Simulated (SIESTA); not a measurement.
Runs of SIESTA 5.4.2 on TiC. Symmetry: Fm-3m, No. 225, cubic system. The conventional cell has a = 4.331 Å, b = 4.331 Å, c = 4.331 Å, α = 90.00°, β = 90.00°, γ = 90.00°. Ti (site symmetry m-3m) is surrounded by 6 C at 2.17 Å. C (site symmetry m-3m) is surrounded by 6 Ti at 2.17 Å. The cell is a database's computed one.

```tsv
level	U	gap on the mesh (eV)	pressure (GPa)
PBE+U	Ti d U = 2 eV	none	(a)
PBE+U	Ti d U = 4 eV	none	14.2
PBE+U	Ti d U = 8 eV	none	28.7
PBE	-	none	1.4
PBE+U	Ti d U = 6 eV	none	21.3
```

Alike in all rows: task density of states; potentials or basis PseudoDojo 0.4 standard (PBE files), DZP (energy shift 0.003 Ry; two zetas on semicore shells); no spin polarisation; cell as given; k mesh 11 × 11 × 11; smearing fermi-dirac 0.05 eV; grid cutoff 800 Ry; energy shift 0.003 Ry.

Question: Estimate the missing entries.

Answer: (a) 7.6.

Caveats: the basis of atomic orbitals isn't converged, which shifts pressures, moduli and gaps; U without spin polarisation on a metal has little footing (some runs); the U is typed as a test and isn't derived for this compound (some runs); the pressure on the cell as given is tens of GPa (some runs).

A gap of «none» marks a metal or a gap under the smearing width.

Time and hardware: 5 timed runs behind this (inputs of 2 atoms) needed 1.7 to 12 min of wall time each (median 7.5 min), on one thread of Arm Neoverse V1. Launch command of the longest: `siesta TiC.fdf > TiC.out 2>&1`. The hosts were shared with other jobs, which can slow a run.
